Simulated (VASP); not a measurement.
# EuO (Fm-3m) in VASP: a series of runs

EuO is run at these levels: PBE; tasks: single point.

Everything below comes from runs of VASP 6.6.1. Logs are shortened: lines on timing, memory, paths and dates and some standing lists are left out, and cuts for length are marked.

## 1. The cell of the first run

It takes space group Fm-3m (No. 225, cubic). Conventional cell: a = 5.144 Å, b = 5.144 Å, c = 5.144 Å, α = 90.00°, β = 90.00°, γ = 90.00°. Eu (site symmetry m-3m) has 6 O at 2.57 Å within 3.4 Å. Within 3.4 Å of O (site symmetry m-3m) lie 6 Eu at 2.57 Å.

## 2. Single point, PBE, collinear spin, ferromagnetic start

INCAR reads:

```
SYSTEM = EuO
PREC     = Accurate       ! precision mode
ENCUT    = 520            ! plane-wave cutoff, eV
EDIFF    = 1E-7           ! SCF threshold, eV
ISMEAR   = -1             ! smearing method
SIGMA    = 0.05           ! smearing width, eV
LREAL    = .False.        ! projectors in reciprocal space
LASPH    = .True.         ! aspherical terms in the spheres
NELM     = 150            ! most SCF steps
ALGO     = Normal         ! electronic algorithm
ISIF     = 2              ! what is computed and relaxed
LWAVE    = .False.        ! write WAVECAR
LCHARG   = .False.        ! write CHGCAR
ISPIN    = 2              ! spin polarisation
MAGMOM   = 7 7 7 0 0 0    ! initial moments
LORBIT   = 11             ! projections on sites
LMAXMIX  = 6              ! l up to which the mixer works
GGA      = PE             ! functional
NBANDS   = 48             ! bands
```

KPOINTS reads:

```
Automatic mesh
0
Gamma
  8 8 3
  0 0 0
```

POSCAR reads:

```
EuO
1.0
    0.0000000000      2.5719500000      2.5719500000
   -2.5719500000      0.0000000000     -2.5719500000
   -5.1439000000     -5.1439000000      5.1439000000
Eu O
3 3
Direct
    0.0000000000      0.0000000000      0.0000000000
    0.3333333330      0.6666666670      0.6666666670
    0.6666666670      0.3333333330      0.3333333330
    0.6666666670      0.3333333330      0.8333333330
    0.0000000000      0.0000000000      0.5000000000
    0.3333333330      0.6666666670      0.1666666670
```

Potentials or basis: VASP PAW PBE potentials, release 64 (Eu, O).

Started as:

```console
$ cat potpaw_PBE.64/Eu/POTCAR potpaw_PBE.64/O/POTCAR > POTCAR
$ mpirun -np 1 vasp_std > vasp.out
```

OUTCAR:

```text
SYSTEM = EuO
   PREC = Accurate
   ENCUT = 520
   EDIFF = 1E-7
   ISMEAR = -1
   LREAL = .False.
   LASPH = .True.
   NELM = 150
   ISIF = 2
   ISPIN = 2
   LORBIT = 11
   GGA = PE

 ion  position               nearest neighbor table
   1  0.000  0.000  0.000-   4 2.57   6 2.57   4 2.57   6 2.57   4 2.57   6 2.57
   2  0.333  0.667  0.667-   4 2.57   4 2.57   5 2.57   4 2.57   5 2.57   5 2.57
   3  0.667  0.333  0.333-   6 2.57   6 2.57   6 2.57   5 2.57   5 2.57   5 2.57
   4  0.667  0.333  0.833-   2 2.57   2 2.57   2 2.57   1 2.57   1 2.57   1 2.57
   5  0.000  0.000  0.500-   2 2.57   3 2.57   3 2.57   2 2.57   3 2.57   2 2.57
   6  0.333  0.667  0.167-   3 2.57   3 2.57   3 2.57   1 2.57   1 2.57   1 2.57

  LATTYP: Found a hexagonal cell.
 ALAT       =     3.6372865717
 C/A-ratio  =     2.4494897428

  Lattice vectors:

 A1 = (   0.0000000000,   2.5719500000,   2.5719500000)
 A2 = (  -2.5719500000,   0.0000000000,  -2.5719500000)
 A3 = (  -5.1439000000,  -5.1439000000,   5.1439000000)

Analysis of symmetry for initial positions (statically):
=====================================================================
 Subroutine PRICEL returns following result:

  LATTYP: Found a face centered cubic cell.
 ALAT       =     5.1438999949
[... 12 lines left out ...]
 Subroutine GETGRP returns: Found 12 space group operations
 (whereof 12 operations were pure point group operations)
 out of a pool of 24 trial point group operations.

The static configuration has the point symmetry D_3d.

Analysis of symmetry for dynamics (positions and initial velocities):
=====================================================================
 Subroutine PRICEL returns following result:

  LATTYP: Found a face centered cubic cell.
 ALAT       =     5.1438999949
[... 12 lines left out ...]
 Subroutine GETGRP returns: Found 12 space group operations
 (whereof 12 operations were pure point group operations)
 out of a pool of 24 trial point group operations.

The dynamic configuration has the point symmetry D_3d.

Analysis of structural, dynamic, and magnetic symmetry:
=====================================================================
 Subroutine PRICEL returns following result:

  LATTYP: Found a face centered cubic cell.
 ALAT       =     5.1438999949
[... 12 lines left out ...]
 Subroutine GETGRP returns: Found 12 space group operations
 (whereof 12 operations were pure point group operations)
 out of a pool of 24 trial point group operations.

The overall configuration has the point symmetry D_3d.

 Subroutine INISYM returns: Found 12 space group operations
 (whereof 12 operations are pure point group operations),
 and found     3 'primitive' translations

----------------------------------------------------------------------------------------

                                     Primitive cell

  volume of cell :      34.0265

  direct lattice vectors                    reciprocal lattice vectors
     2.571949997  2.571949997  0.000000000     0.194405023  0.194405024 -0.194405023
    -0.000000008  2.571949992  2.571950000    -0.194405023  0.194405023  0.194405023
     2.571950000  0.000000000  2.571950000     0.194405023 -0.194405023  0.194405023

  length of vectors
     3.637286568  3.637286566  3.637286572     0.336719378  0.336719378  0.336719378

  position of ions in fractional coordinates (direct lattice)
     0.000000000  0.000000000  0.000000000
     0.500000003  0.500000000  0.500000000

  ion indices of the primitive-cell ions
   primitive index   ion index
                 1           1
                 2           4

----------------------------------------------------------------------------------------

 KPOINTS: Automatic mesh

Automatic generation of k-mesh.
 Grid dimensions read from file:
 generate k-points for:    8    8    3

 Generating k-lattice:

  Cartesian coordinates                     Fractional coordinates (reciprocal lattice)
    -0.016200419  0.032400837  0.016200419     0.125000000  0.000000000  0.000000000
    -0.032400837  0.016200419 -0.016200419     0.000000000  0.125000000  0.000000000
    -0.021600558 -0.021600558  0.021600558     0.000000000  0.000000000  0.333333333
[... 39 lines left out ...]
   number of dos      NEDOS =    301   number of ions     NIONS =      6
   total plane-waves  NPLWV =  54880
   dimension x,y,z NGX =    28 NGY =   28 NGZ =   70
   dimension x,y,z NGXF=    56 NGYF=   56 NGZF=  140
   ions per type =               3   3
   NGX,Y,Z   is equivalent  to a cutoff of  12.80, 12.80, 13.06 a.u.
   NGXF,Y,Z  is equivalent  to a cutoff of  25.60, 25.60, 26.12 a.u.
 SYSTEM =  EuO
   PREC   = accura    normal or accurate (medium, high low for compatibility)
   ISTART =      0    job   : 0-new  1-cont  2-samecut
   ICHARG =      2    charge: 1-file 2-atom 10-const
   ISPIN  =      2    spin polarized calculation?
   LNONCOLLINEAR =      F non collinear calculations
   LSORBIT =      F    spin-orbit coupling
   LASPH  =      T    aspherical Exc in radial PAW
   ENCUT  =  520.0 eV  38.22 Ry    6.18 a.u.   6.76  6.76 16.57*2*pi/ulx,y,z
   NELM   =    150;   NELMIN=  2; NELMDL= -5     # of ELM steps
   EDIFF  = 0.1E-06   stopping-criterion for ELM
   LREAL  =      F    real-space projection
   EDIFFG = 0.1E-05   stopping-criterion for IOM
   NSW    =      0    number of steps for IOM
   IBRION =     -1    ionic relax: 0-MD 1-quasi-New 2-CG
   NFREE  =      0    steps in history (QN), initial steepest desc. (CG)
   ISIF   =      2    stress and relaxation
   ISYM   =      2    0-nonsym 1-usesym 2-fastsym
   POTIM  = 0.5000    time-step for ionic-motion
   TEBEG  =    0.0;   TEEND  =   0.0 temperature during run
   PSTRESS=    0.0 pullay stress
   NELECT =      69.0000    total number of electrons
   NUPDOWN=      -1.0000    fix difference up-down
   EMIN   =  10.00;   EMAX   =-10.00  energy-range for DOS
   EFERMI =   0.00;   METHOD = LEGACY
   ISMEAR =    -1;   SIGMA  =   0.05  broadening in eV -4-tet -1-fermi 0-gaus
   EFERMI_NEDOS =   21; number of points for ismear=-14 and -15
   IALGO  =     38    algorithm
   IMIX   =      4    mixing-type and parameters
     AMIX     =   0.40;   BMIX     =  1.00
     AMIX_MAG =   1.60;   BMIX_MAG =  1.00
  volume/ion in A,a.u.               =      17.01       114.81
  Fermi-wavevector in a.u.,A,eV,Ry     =   1.436740  2.715045 28.085452  2.064223
  Thomas-Fermi vector in A             =   2.555895
   LORBIT       =     11    0 simple, 1 ext, 2 COOP (PROOUT), +10 PAW based schemes
   GGA     = PE    functional components
   LHFCALC =     F    Hartree Fock is set to
   AEXX    =    0.0000 exact exchange contribution
   IVDW    =     0    specifies the selected vdW correction
   LEPSILON=     F    determine dielectric tensor
   LRPA    =     F    only Hartree local field effects (RPA)
 spin polarized calculation
  energy-cutoff  :      520.00
  volume of cell :      102.08
 maximum number of plane-waves:      2793
 NGX is ok and might be reduce to    28
   NGX = 13   NGY = 13   NGZ = 33

 number of electron      69.0000001 magnetization      20.9257389

 Free energy of the ion-electron system (eV)
  ---------------------------------------------------
  ext. energy  EPLUGINS =         0.00000000
  ---------------------------------------------------
  free energy    TOTEN  =       -66.06477831 eV

  energy without entropy =      -66.03051468  energy(sigma->0) =      -66.04764649

 E-fermi :   4.7460     XC(G=0): -10.8625

 val. band max:        4.7175250210   @ k =   0.3750   0.0000   0.0000
 cond. band min:       4.7557221059   @ k =   0.5000   0.0000   0.3333
 fundamental gap:      0.0381970850
 Fermi energy:         4.7459605564

 spin component 1

 k-point     1 :       0.0000    0.0000    0.0000
  band No.  band energies     occupation
      1     -36.8226      1.00000
      2     -36.7534      1.00000
      3     -36.7534      1.00000
      4     -16.6218      1.00000
      5     -16.6218      1.00000
      6     -15.2909      1.00000
[... 1165 lines left out ...]
     45       4.5196      0.98931
     46       5.6750      0.00000

 [... further k-points ...]

 spin component 2

 k-point     1 :       0.0000    0.0000    0.0000
  band No.  band energies     occupation
      1     -33.7689      1.00000
      2     -33.6794      1.00000
      3     -33.6794      1.00000
      4     -15.4259      1.00000
      5     -15.4259      1.00000
      6     -14.1146      1.00000
[... 1165 lines left out ...]
     45       9.3148      0.00000
     46       9.3920      0.00000

 [... further k-points ...]

 [bands above 46 left out]

------------------------ aborting loop because EDIFF is reached ----------------------------------------

  FORCE on cell =-STRESS in cart. coord.  units (eV):
  Direction    XX          YY          ZZ          XY          YZ          ZX
  --------------------------------------------------------------------------------------
  -------------------------------------------------------------------------------------
  Total       -2.8266968     -2.8266968     -2.8266968      0.0041334     -0.0041334     -0.0041334
  in kB      -44.3660736    -44.3660736    -44.3660736      0.0648750     -0.0648750     -0.0648750
  external PRESSURE =     -44.3660736 kB  Pullay stress =       0.0000000 kB

 VOLUME and BASIS-vectors are now :
 -----------------------------------------------------------------------------
  energy-cutoff  :      520.00
  volume of cell :      102.08
      direct lattice vectors                 reciprocal lattice vectors
     0.000000000  2.571950000  2.571950000    -0.129603349  0.259206698  0.129603349
    -2.571950000  0.000000000 -2.571950000    -0.259206698  0.129603349 -0.129603349
    -5.143900000 -5.143900000  5.143900000    -0.064801674 -0.064801674  0.064801674

 POSITION                                       TOTAL-FORCE (eV/Angst)
 -----------------------------------------------------------------------------------
      0.00000      0.00000      0.00000        -0.000000     -0.000000      0.000000
     -5.14390     -2.57195      2.57195         0.000000     -0.000000      0.000000
     -2.57195      0.00000      2.57195        -0.000000     -0.000000     -0.000000
     -5.14390     -2.57195      5.14390         0.000000      0.000000      0.000000
     -2.57195     -2.57195      2.57195         0.000000      0.000000      0.000000
     -2.57195     -0.00000      0.00000        -0.000000     -0.000000     -0.000000
 -----------------------------------------------------------------------------------
    total drift:                               -0.000000      0.000000      0.000000

  FREE ENERGIE OF THE ION-ELECTRON SYSTEM (eV)
  ---------------------------------------------------
  free  energy   TOTEN  =       -66.0647783109 eV

  energy  without entropy=      -66.0305146764  energy(sigma->0) =      -66.04764649

 total charge

# of ion       s       p       d       f       tot
--------------------------------------------------
    1        2.031   5.764   0.390   6.617  14.801
    2        2.031   5.764   0.390   6.617  14.801
    3        2.031   5.764   0.390   6.617  14.801
    4        1.555   3.392   0.000   0.000   4.946
    5        1.555   3.392   0.000   0.000   4.946
    6        1.555   3.392   0.000   0.000   4.946
--------------------------------------------------
tot         10.756  27.467   1.170  19.850  59.243

 magnetization (x)

# of ion       s       p       d       f       tot
--------------------------------------------------
    1       -0.012  -0.107   0.144   6.566   6.591
    2       -0.012  -0.107   0.144   6.566   6.591
    3       -0.012  -0.107   0.144   6.566   6.591
    4       -0.004  -0.092   0.000   0.000  -0.096
    5       -0.004  -0.092   0.000   0.000  -0.096
    6       -0.004  -0.092   0.000   0.000  -0.096
--------------------------------------------------
tot         -0.048  -0.597   0.431  19.698  19.484
```

It took 9.2 min on 1 thread of Intel Xeon Platinum 8559C (Emerald Rapids), shared host; peak memory 0.39 GiB.

What came out:

```
Free energy                                           : -66.0648 eV
Pressure                                              : -4.4 GPa
Net moment                                            : 20.93 μB per cell
Site moments                                          : Eu +6.59; O -0.10 μB
Valence electrons inside the program's atomic spheres : Eu 14.80; O 4.95
```

Levels at points of the mesh, in eV from the Fermi level:
Spin up:
| k point | band 41 | band 42 | band 43 | band 44 | band 45 | band 46 | band 47 | band 48 |
| --- | --- | --- | --- | --- | --- | --- | --- | --- |
| (0.00, 0.00, 0.00) | -0.28 | -0.28 | -0.28 | 0.01 | 0.01 | 0.01 | 1.57 | 1.57 |
| (0.50, 0.00, 0.00) | -0.31 | -0.31 | -0.27 | -0.27 | -0.09 | -0.09 | 1.72 | 1.72 |
Spin down:
```
           k point  band 22  band 23  band 24  band 25  band 26  band 27
(0.00, 0.00, 0.00)    -3.84    -3.84    -3.84     0.61     2.41     2.41
(0.50, 0.00, 0.00)    -3.89    -3.79    -3.79    -0.27     2.28     2.28
```

Caveat: the cell stands under tension; spin-orbit coupling is left out, which moves the levels of the heavy elements; semilocal functionals describe open f shells poorly, which spoils levels, moments and volumes. The state reached can hang on the start; a lower one may exist.

## 3. Single point, PBE, collinear spin, ferrimagnetic start

INCAR reads:

```
SYSTEM = EuO
ALGO = Normal ; EDIFF = 1E-7
ENCUT = 520 ; GGA = PE
ISIF = 2 ; ISMEAR = -1
ISPIN = 2 ; LASPH = .True.
LCHARG = .False. ; LMAXMIX = 6
LORBIT = 11 ; LREAL = .False.
LWAVE = .False. ; MAGMOM = 7 7 -7 0 0 0
NBANDS = 48 ; NELM = 150
PREC = Accurate ; SIGMA = 0.05
```

KPOINTS reads:

```
k-points
0
Gamma
  8 8 3
  0 0 0
```

POSCAR is that of step 2.

Potentials or basis: VASP PAW PBE potentials, release 64 (Eu, O).

Started as:

```console
$ cat potpaw_PBE.64/Eu/POTCAR potpaw_PBE.64/O/POTCAR > POTCAR
$ mpirun -np 1 vasp_std > vasp.out
```

It took 13 min on 1 thread of Intel Xeon Platinum 8559C (Emerald Rapids), shared host; peak memory 0.4 GiB.

The run converged. Its results:

```yaml
Free_energy: -65.9838 eV
Pressure: -4.8 GPa
Net_moment: 6.93 μB per cell
Site_moments: Eu +6.53, -6.50 (each value once); O -0.10, +0.00 (each value once) μB
Valence_electrons_inside_the_program's_atomic_spheres: Eu 14.79; O 4.95
```

Stress tensor (GPa, compression positive):
```
-4.81  0.25 -0.25
 0.25 -4.81 -0.25
-0.25 -0.25 -4.81
```

Levels at points of the mesh, in eV from the Fermi level:
Spin up:
```csv
k point,band 35,band 36,band 37,band 38,band 39,band 40,band 41,band 42
"(0.00, 0.00, 0.00)",-0.21,-0.09,-0.05,-0.02,-0.02,1.84,1.88,1.94
"(0.50, 0.00, 0.00)",-0.29,-0.25,-0.20,-0.18,-0.09,1.69,2.33,3.16
```
Spin down:
```
           k point  band 27  band 28  band 29  band 30  band 31  band 32  band 33  band 34  band 35  band 36
(0.00, 0.00, 0.00)    -0.34    -0.20    -0.17    -0.09    -0.09     0.30     1.81     2.26     2.26     2.59
(0.50, 0.00, 0.00)    -0.39    -0.36    -0.31    -0.30    -0.21    -0.11     1.91     2.49     3.27     3.74
```

Caveat: the cell stands under tension; spin-orbit coupling is left out, which moves the levels of the heavy elements; semilocal functionals describe open f shells poorly, which spoils levels, moments and volumes. The state reached can hang on the start; a lower one may exist.
